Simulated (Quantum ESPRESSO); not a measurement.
# TiSe2 (P-3m1) in Quantum ESPRESSO: notebook, part 2 of 2

Quantum ESPRESSO 7.5.

### 3 Phonons, PBE

The COD entry that gives the cell may itself be a prediction, so a difference from it is no test against experiment.

pw.in reads:

```
&CONTROL
  calculation = 'scf'
  prefix = 'pwscf'
  outdir = './tmp'
  pseudo_dir = './pseudo'
  tprnfor = .true.
  tstress = .true.
  disk_io = 'low'
/
&SYSTEM
  ibrav = 0
  nat = 3
  ntyp = 2
  ecutwfc = 55
  ecutrho = 440
  nbnd = 19
  occupations = 'smearing'
  smearing = 'gaussian'
  degauss = 0.00999582
/
&ELECTRONS
  conv_thr = 6d-10
  electron_maxstep = 120
  mixing_beta = 0.5
/
ATOMIC_SPECIES
Se    78.9710 Se_pbe_v1.uspp.F.UPF
Ti    47.8670 ti_pbe_v1.4.uspp.F.UPF
CELL_PARAMETERS angstrom
   3.5360000000    0.0000000000    0.0000000000
  -1.7680000000    3.0622658278    0.0000000000
   0.0000000000    0.0000000000    6.0040000000
ATOMIC_POSITIONS crystal
Se     0.6666666667    0.3333333333    0.7448000000
Se     0.3333333333    0.6666666667    0.2552000000
Ti     0.0000000000    0.0000000000    0.0000000000
K_POINTS automatic
8 8 4 0 0 0
```

relax.in reads:

```
&CONTROL
  calculation = 'vc-relax'
  prefix = 'pwscf'
  outdir = './tmp'
  pseudo_dir = './pseudo'
  tprnfor = .true.
  tstress = .true.
  disk_io = 'low'
  nstep = 40
  forc_conv_thr = 0.0001
  etot_conv_thr = 1d-06
/
&SYSTEM
  ibrav = 0
  nat = 3
  ntyp = 2
  ecutwfc = 55
  ecutrho = 440
  nbnd = 19
  occupations = 'smearing'
  smearing = 'gaussian'
  degauss = 0.00999582
/
&ELECTRONS
  conv_thr = 6d-10
  electron_maxstep = 120
  mixing_beta = 0.5
/
&IONS
  ion_dynamics = 'bfgs'
/
&CELL
  cell_dynamics = 'bfgs'
  press = 0
  press_conv_thr = 0.2
/
ATOMIC_SPECIES
Se    78.9710 Se_pbe_v1.uspp.F.UPF
Ti    47.8670 ti_pbe_v1.4.uspp.F.UPF
CELL_PARAMETERS angstrom
   3.5360000000    0.0000000000    0.0000000000
  -1.7680000000    3.0622658278    0.0000000000
   0.0000000000    0.0000000000    6.0040000000
ATOMIC_POSITIONS crystal
Se     0.6666666667    0.3333333333    0.7448000000
Se     0.3333333333    0.6666666667    0.2552000000
Ti     0.0000000000    0.0000000000    0.0000000000
K_POINTS automatic
8 8 4 0 0 0
```

scf2.in reads:

```
&CONTROL
  calculation = 'scf'
  prefix = 'pwscf'
  outdir = './tmp'
  pseudo_dir = './pseudo'
  tprnfor = .true.
  tstress = .true.
  disk_io = 'low'
/
&SYSTEM
  ibrav = 0
  nat = 3
  ntyp = 2
  ecutwfc = 55
  ecutrho = 440
  nbnd = 19
  occupations = 'smearing'
  smearing = 'gaussian'
  degauss = 0.00999582
/
&ELECTRONS
  conv_thr = 1d-13
  electron_maxstep = 120
  mixing_beta = 0.5
  startingpot = 'file'
  startingwfc = 'file'
/
ATOMIC_SPECIES
Se    78.9710 Se_pbe_v1.uspp.F.UPF
Ti    47.8670 ti_pbe_v1.4.uspp.F.UPF
CELL_PARAMETERS angstrom
   3.5398877785    0.0000000000    0.0000000000
  -1.7699438893    3.0656327428    0.0000000000
   0.0000000000    0.0000000000    6.7241409058
ATOMIC_POSITIONS crystal
Se     0.6666666667    0.3333333333    0.7697316686
Se     0.3333333333    0.6666666667    0.2302683314
Ti     0.0000000000    0.0000000000    0.0000000000
K_POINTS automatic
8 8 4 0 0 0
```

ph.in reads:

```
phonons of TiSe2
&INPUTPH
  prefix = 'pwscf'
  outdir = './tmp'
  tr2_ph = 1d-16
  fildyn = 'dyn'
  niter_ph = 60
  alpha_mix(1) = 0.4
/
0.0000000000 0.0000000000 0.0000000000
```

dynmat.in reads:

```
&INPUT
  fildyn = 'dyn'
  asr = 'crystal'
  filout = 'dynmat.disp'
  fileig = 'dynmat.eig'
/
```

Potentials or basis: SSSP 1.3 efficiency PBE.

Launch:

```bash
> OMP_NUM_THREADS=1 pw.x -in pw.in > pw.out
> OMP_NUM_THREADS=1 pw.x -in relax.in > relax.out
> OMP_NUM_THREADS=1 pw.x -in scf2.in > scf2.out
> OMP_NUM_THREADS=1 ph.x -in ph.in > ph.out
> OMP_NUM_THREADS=1 dynmat.x -in dynmat.in > dynmat.out
```

pw.out:

```text
This program is part of the open-source Quantum ESPRESSO suite
     for quantum simulation of materials; please cite
[... 9 lines left out ...]
     --------------------
     sticks:   dense  smooth     PW     G-vecs:    dense   smooth      PW
     Sum        1369     673    199                68235    24137    3875

     Using Slab Decomposition

     bravais-lattice index     =            0
     lattice parameter (alat)  =       6.6821  a.u.
     unit-cell volume          =     438.7250 (a.u.)^3
     number of atoms/cell      =            3
     number of atomic types    =            2
     number of electrons       =        24.00
     number of Kohn-Sham states=           19
     kinetic-energy cutoff     =      55.0000  Ry
     charge density cutoff     =     440.0000  Ry
     scf convergence threshold =      6.0E-10
     mixing beta               =       0.5000
     number of iterations used =            8  plain     mixing
     Exchange-correlation=  SLA  PW   PBX  PBC
                           (   1   4   3   4   0   0   0)

     celldm(1)=   6.682072  celldm(2)=   0.000000  celldm(3)=   0.000000
     celldm(4)=   0.000000  celldm(5)=   0.000000  celldm(6)=   0.000000

     crystal axes: (cart. coord. in units of alat)
               a(1) = (   1.000000   0.000000   0.000000 )
               a(2) = (  -0.500000   0.866025   0.000000 )
               a(3) = (   0.000000   0.000000   1.697964 )

     reciprocal axes: (cart. coord. in units 2 pi/alat)
               b(1) = (  1.000000  0.577350 -0.000000 )
               b(2) = (  0.000000  1.154701  0.000000 )
               b(3) = (  0.000000 -0.000000  0.588941 )

     PseudoPot. # 1 for Se read from file:
     Se_pbe_v1.uspp.F.UPF
     Pseudo is Ultrasoft + core correction, Zval =  6.0
     Generated by new atomic code, or converted to UPF format
     Using radial grid of  877 points,  6 beta functions with:
                l(1) =   0
                l(2) =   0
                l(3) =   1
                l(4) =   1
                l(5) =   2
                l(6) =   2
     Q(r) pseudized with  8 coefficients,  rinner =    1.300   1.300   1.300
                                                       1.300   1.300

     PseudoPot. # 2 for Ti read from file:
     ti_pbe_v1.4.uspp.F.UPF
     Pseudo is Ultrasoft + core correction, Zval = 12.0
     Generated by new atomic code, or converted to UPF format
     Using radial grid of  851 points,  6 beta functions with:
                l(1) =   0
                l(2) =   0
                l(3) =   1
                l(4) =   1
                l(5) =   2
                l(6) =   2
     Q(r) pseudized with  6 coefficients,  rinner =    1.000   1.000   1.000
                                                       1.000   1.000

     atomic species   valence    mass     pseudopotential
     Se                6.00    78.97100     Se( 1.00)
     Ti               12.00    47.86700     Ti( 1.00)

     12 Sym. Ops., with inversion, found

   Cartesian axes

     site n.     atom                  positions (alat units)
         1        Se     tau(   1) = (   0.5000000   0.2886751   1.2646434  )
         2        Se     tau(   2) = (  -0.0000000   0.5773503   0.4333204  )
         3        Ti     tau(   3) = (   0.0000000   0.0000000   0.0000000  )

     number of k points=    35  Gaussian smearing, width (Ry)=  0.0100
                       cart. coord. in units 2pi/alat
        k(    1) = (   0.0000000   0.0000000   0.0000000), wk =   0.0078125
        k(    2) = (   0.0000000   0.0000000   0.1472352), wk =   0.0156250
        k(    3) = (   0.0000000   0.0000000  -0.2944704), wk =   0.0078125
        k(    4) = (   0.0000000   0.1443376   0.0000000), wk =   0.0468750
        k(    5) = (   0.0000000   0.1443376   0.1472352), wk =   0.0468750
        k(    6) = (   0.0000000   0.1443376  -0.2944704), wk =   0.0468750
[... 27 lines left out ...]
        k(   34) = (  -0.1250000   0.3608439  -0.1472352), wk =   0.0937500
        k(   35) = (  -0.1250000   0.5051815  -0.1472352), wk =   0.0937500

     Dense  grid:    68235 G-vectors     FFT dimensions: (  45,  45,  75)

     Smooth grid:    24137 G-vectors     FFT dimensions: (  32,  32,  54)

     Initial potential from superposition of free atoms

     starting charge      22.9998, renormalised to      24.0000

     negative rho (up, down):  1.057E-03 0.000E+00
     Starting wfcs are   18 randomized atomic wfcs +    1 random wfcs

     Self-consistent Calculation

     iteration #  1     ecut=    55.00 Ry     beta= 0.50
     Davidson diagonalization with overlap
     ethr =  1.00E-02,  avg # of iterations =  4.5

     negative rho (up, down):  5.863E-04 0.000E+00

     total energy              =    -206.59971987 Ry
     estimated scf accuracy    <       0.27787086 Ry

     iteration #  2     ecut=    55.00 Ry     beta= 0.50
     Davidson diagonalization with overlap
     ethr =  1.16E-03,  avg # of iterations =  2.1

     negative rho (up, down):  7.893E-04 0.000E+00

     total energy              =    -206.58526344 Ry
     estimated scf accuracy    <       0.75707340 Ry
[... 73 lines left out ...]
     iteration # 11     ecut=    55.00 Ry     beta= 0.50
     Davidson diagonalization with overlap
     ethr =  2.58E-11,  avg # of iterations =  5.0

     negative rho (up, down):  5.357E-04 0.000E+00

     total energy              =    -206.70187908 Ry
     estimated scf accuracy    <          3.2E-09 Ry

     iteration # 12     ecut=    55.00 Ry     beta= 0.50
     Davidson diagonalization with overlap
     ethr =  1.35E-11,  avg # of iterations =  2.0

     negative rho (up, down):  5.357E-04 0.000E+00

     End of self-consistent calculation

          k = 0.0000 0.0000 0.0000 (  3009 PWs)   bands (ev):

   -49.6807 -25.9079 -25.8983 -25.8983  -6.0608  -4.6301   2.5518   5.5914
     5.5914   8.0827   8.3716   8.3716   8.3743   8.3743   8.5612  11.2294
    11.2294  13.5550  13.7348

          k = 0.0000 0.0000 0.1472 (  3021 PWs)   bands (ev):

   -49.6807 -25.9080 -25.8983 -25.8983  -5.9165  -4.8659   3.1184   5.6185
     5.6185   6.7289   8.2591   8.2591   8.3671   8.3671   9.0170  11.3927
    11.3927  13.7535  14.6388

          k = 0.0000 0.0000-0.2945 (  2978 PWs)   bands (ev):

   -49.6807 -25.9080 -25.8983 -25.8983  -5.6662  -5.2023   4.1403   5.3241
     5.6468   5.6468   8.1548   8.1548   8.3577   8.3577   9.1351  11.5540
    11.5540  14.0219  15.4617
[... 43 lines left out ...]
          k = 0.0000 0.4330 0.1472 (  3022 PWs)   bands (ev):

   -49.6743 -25.9740 -25.9155 -25.8914  -4.8536  -4.3483   3.1076   3.7418
     4.8452   5.5319   6.7838   6.8323   7.8998   9.2964   9.7851  10.7818
    11.1357  13.7352  14.1972

          k = 0.0000 0.4330-0.2945 (  3032 PWs)   bands (ev):

   -49.6743 -25.9740 -25.9155 -25.8915  -4.7030  -4.5169   3.1420   3.5460
     5.3316   5.5067   6.4745   6.8800   7.9293   9.3338   9.6196  10.9884
    11.1943  13.6704  14.2133

          k = 0.0000-0.5774 0.0000 (  3022 PWs)   bands (ev):

   -49.6732 -25.9868 -25.9185 -25.8886  -4.4669  -4.4237   2.7387   4.1325
     5.1432   5.1962   5.6208   6.5153   8.0060   9.2665   9.6544  11.1190
    11.5553  14.1317  14.7303

          k = 0.0000-0.5774 0.1472 (  3024 PWs)   bands (ev):

   -49.6732 -25.9868 -25.9185 -25.8886  -4.5384  -4.3403   2.6917   3.6727
     5.0902   5.5000   6.0445   6.7245   7.9310   9.2655   9.6419  11.2754
    11.4393  13.2338  14.4171

          k = 0.0000-0.5774-0.2945 (  3028 PWs)   bands (ev):

   -49.6732 -25.9868 -25.9185 -25.8886  -4.5722  -4.2944   2.6643   3.3483
     5.1977   5.4086   6.6911   6.9126   7.7521   9.2641   9.6240  11.0116
    11.7851  13.0329  13.9431

          k = 0.1250 0.2165 0.0000 (  3020 PWs)   bands (ev):

   -49.6777 -25.9321 -25.9080 -25.9001  -5.5841  -4.4797   3.2003   4.7557
     5.5141   5.8059   6.6487   7.5405   8.4567   9.2603   9.2784  10.7451
    11.2127  15.6389  15.8228

          k = 0.1250 0.2165 0.1472 (  3013 PWs)   bands (ev):

   -49.6777 -25.9321 -25.9080 -25.9002  -5.4584  -4.6599   3.5272   4.7566
     5.3938   5.8758   6.6528   7.1003   8.5672   9.1117   9.5754  10.8349
    10.8670  15.7402  15.8493

          k = 0.1250 0.2165-0.2945 (  3022 PWs)   bands (ev):
[... 83 lines left out ...]
          k = 0.0000 0.2887-0.1472 (  3020 PWs)   bands (ev):

   -49.6770 -25.9428 -25.9084 -25.8983  -5.3064  -4.6293   3.6560   4.5225
     5.2722   5.7647   6.5325   6.8041   8.2957   9.2860   9.2954  11.1059
    11.3316  14.8422  15.6350

          k = 0.0000 0.4330-0.1472 (  3022 PWs)   bands (ev):

   -49.6743 -25.9740 -25.9155 -25.8914  -4.7353  -4.4915   3.2620   3.8906
     5.2097   5.6354   5.6463   6.6457   8.0845   9.3005   9.4723  11.3147
    11.7484  13.5529  15.1396

          k =-0.1250 0.3608-0.1472 (  3017 PWs)   bands (ev):

   -49.6751 -25.9601 -25.9182 -25.8934  -4.9509  -4.4955   3.6669   4.1104
     4.9428   5.5669   5.9695   6.3460   8.6215   9.1097   9.5357  10.7812
    11.4628  14.6926  16.1866

          k =-0.1250 0.5052-0.1472 (  3029 PWs)   bands (ev):

   -49.6732 -25.9797 -25.9257 -25.8886  -4.4743  -4.4203   3.0175   3.7709
     5.1913   5.3826   5.6773   5.9854   8.5338   9.2317   9.5329  10.8461
    11.6190  13.8355  15.4868

     the Fermi energy is     7.9201 ev

!    total energy              =    -206.70187908 Ry
     estimated scf accuracy    <          2.9E-10 Ry
     smearing contrib. (-TS)   =      -0.00065743 Ry
     internal energy E=F+TS    =    -206.70122166 Ry

     The total energy is F=E-TS. E is the sum of the following terms:
     one-electron contribution =     -77.96345716 Ry
     hartree contribution      =      47.26280235 Ry
     xc contribution           =     -77.47983724 Ry
     ewald contribution        =     -98.52072960 Ry

     convergence has been achieved in  12 iterations

     negative rho (up, down):  5.357E-04 0.000E+00

     Forces acting on atoms (cartesian axes, Ry/au):

     atom    1 type  1   force =    -0.00000000    0.00000000   -0.00316470
     atom    2 type  1   force =     0.00000000    0.00000000    0.00316470
     atom    3 type  2   force =     0.00000000   -0.00000000    0.00000000

     Total force =     0.004476     Total SCF correction =     0.000044

     Computing stress (Cartesian axis) and pressure

     negative rho (up, down):  5.357E-04 0.000E+00
          total   stress  (Ry/bohr**3)                   (kbar)     P=       13.92
   0.00006581   0.00000000  -0.00000000            9.68        0.00       -0.00
   0.00000000   0.00006581  -0.00000000            0.00        9.68       -0.00
   0.00000000   0.00000000   0.00015219            0.00        0.00       22.39

=------------------------------------------------------------------------------=
   JOB DONE.
=------------------------------------------------------------------------------=
```

Hardware: 1 thread of AMD EPYC 9R45 (Zen 5), shared host.

What came out:

```yaml
Free_energy: -2812.3519 eV
Relaxed_volume: 24.32 Å³/atom
Relaxed_cell: a = 3.540 Å, b = 3.540 Å, c = 6.724 Å, α = 90.00°, β = 90.00°, γ = 120.00°
Space_group_after_relaxing_to_0.05_Å: P-3m1 (No. 164)
Pressure_after_relaxing: 0.0 GPa
Band_gap_on_the_k_mesh: none (metal or under the smearing width)
Highest_phonon_frequency_at_Γ: 287 cm⁻¹
```

The path:
```csv
step,energy change (eV),largest force (eV/Å),pressure (GPa),volume (Å³)
1,0.0000,0.0814,1.39,65.01
2,-0.0038,0.0197,0.72,65.47
3,-0.0062,0.1222,0.02,66.06
4,-0.0076,0.1524,-0.21,66.39
5,-0.0098,0.1701,-0.39,66.81
6,-0.0133,0.1738,-0.49,67.39
7,-0.0182,0.1584,-0.51,68.23
8,-0.0240,0.1138,-0.36,69.44
9,-0.0287,0.0258,-0.01,71.25
10,-0.0293,0.0146,0.15,72.13
11,-0.0294,0.0167,0.14,72.46
12,-0.0294,0.0081,0.05,72.85
13,-0.0294,0.0015,0.01,72.97
```

Final structure:
```yaml
crystal:
  lattice:
    - [3.53989, 0.00000, 0.00000]
    - [-1.76994, 3.06563, 0.00000]
    - [0.00000, 0.00000, 6.72414]
  atoms:
    - { symbol: Se, position: [0.66667, 0.33333, 0.76973] }
    - { symbol: Se, position: [0.33333, 0.66667, 0.23027] }
    - { symbol: Ti, position: [0.00000, 0.00000, 0.00000] }
```

Phonon frequencies in cm⁻¹ (negative: imaginary):
```csv
q point,frequencies
"(0.000, 0.000, 0.000)",0 3 3 133 133 148 148 191 287
```

Optical modes at Γ, degenerate ones joined:
| cm⁻¹ | components | symmetry | active in |
| --- | --- | --- | --- |
| 133 | 2 | Eg | Raman |
| 148 | 2 | Eu | IR |
| 191 | 1 | A1g | Raman |
| 287 | 1 | A2u | IR |

Caveat: the mesh is thin for the phonons of a metal; the layers were relaxed without a dispersion term, so their spacing and the soft interlayer modes are unreliable; this functional lacks dispersion, which binds the layers, so the pressure and a relaxed spacing across them are unreliable.
